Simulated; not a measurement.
Runs of the program on BaB6. The structure is cubic, space group Pm-3m (No. 221). Conventional cell: a = 4.268 Å, b = 4.268 Å, c = 4.268 Å, α = 90.00°, β = 90.00°, γ = 90.00°. Ba (site symmetry m-3m) is surrounded by 24 B at 3.14 Å. B (site symmetry 4mm) is surrounded by 5 B at 1.77 Å.

| cell | target pressure (GPa) | gap on the mesh (eV) | pressure (GPa) |
| --- | --- | --- | --- |
| relaxed to 10 GPa | 10 | 0.09 | 10.0 |
| relaxed | 0 | 0.09 | 0.0 |
| relaxed to 2 GPa | 2 | 0.09 | 2.0 |
| relaxed to 20 GPa | 20 | (a) | 20.0 |
| relaxed to 30 GPa | 30 | 0.08 | 30.0 |
| relaxed to 5 GPa | 5 | 0.09 | 5.0 |

Alike in all rows: task relaxation of cell and atoms; level PBEsol; potentials or basis built-in PAW; no spin polarisation; k mesh 6 × 6 × 6; cutoff (eV) 420; smearing fermi-dirac 0.05 eV.

Q: Fill in the values left out.

A: (a) 0.02.

Caveats: the plane-wave basis is chosen anew once the cell has moved, so the energies of steps on either side of that aren't comparable; spin-orbit coupling is left out, which moves the levels of the heavy elements; the PAW data sets come from PBE, with cores solved anew for the run's functional, which leaves a small shift of forces and pressure.

A k mesh can miss the band edges, and the runs leave out spin-orbit coupling on Ba.

Cost: 6 timed runs behind this (PBEsol cell relaxation; inputs of 7 atoms) took 4 to 5.8 s of wall time each (median 5.1 s), on 4 threads of Arm Neoverse V1. Launch command: `dft run input.yaml --threads 4 --pin off --max-ram 11264MiB --backend cpu --events-out ev --progress --plain --runs-dir out`. The hosts were shared, and the program was a development build.
